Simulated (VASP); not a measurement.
A run of VASP 6.6.1 is set up as follows.

The input INCAR:

```
ALGO = Normal
EDIFF = 1E-6
ENCUT = 520
GGA = PE
ISIF = 2
ISMEAR = 0
LASPH = T
LCHARG = T
LELF = T
LREAL = F
LVHAR = T
LWAVE = F
NELM = 80
PREC = Accurate
SIGMA = 0.03
```

The input KPOINTS:

```
k-points
0
Gamma
  7 7 4
```

POSCAR

```
InAs
1.0
    4.3113997005      0.0000000000      0.0000000000
   -2.1556998503      3.7337816665      0.0000000000
    0.0000000000      0.0000000000      7.0887855800
In As
2 2
Direct
    0.3333333333      0.6666666667      0.0005881400
    0.6666666667      0.3333333333      0.5005881400
    0.3333333333      0.6666666667      0.3749118600
    0.6666666667      0.3333333333      0.8749118600
```

Potentials or basis: VASP PAW PBE potentials, release 64 (In_d, As).

Run with:

```sh
$ cat potpaw_PBE.64/In_d/POTCAR potpaw_PBE.64/As/POTCAR > POTCAR
$ mpirun -np 1 vasp_std > vasp.out
```

Task: Estimate the largest force.

Result: 0.010 eV/Å.

Task: Estimate the pressure.

Result: 2.0 GPa.

Forces on the atoms (eV/Å):
```
In   0.000  0.000  0.010
In   0.000  0.000  0.010
As   0.000  0.000 -0.010
As   0.000  0.000 -0.010
```

Run time: the PBE single point behind this (4 atoms in its input) took 26 s on one MPI rank of Intel Xeon 6975P-C (Granite Rapids). The host was shared with other jobs.
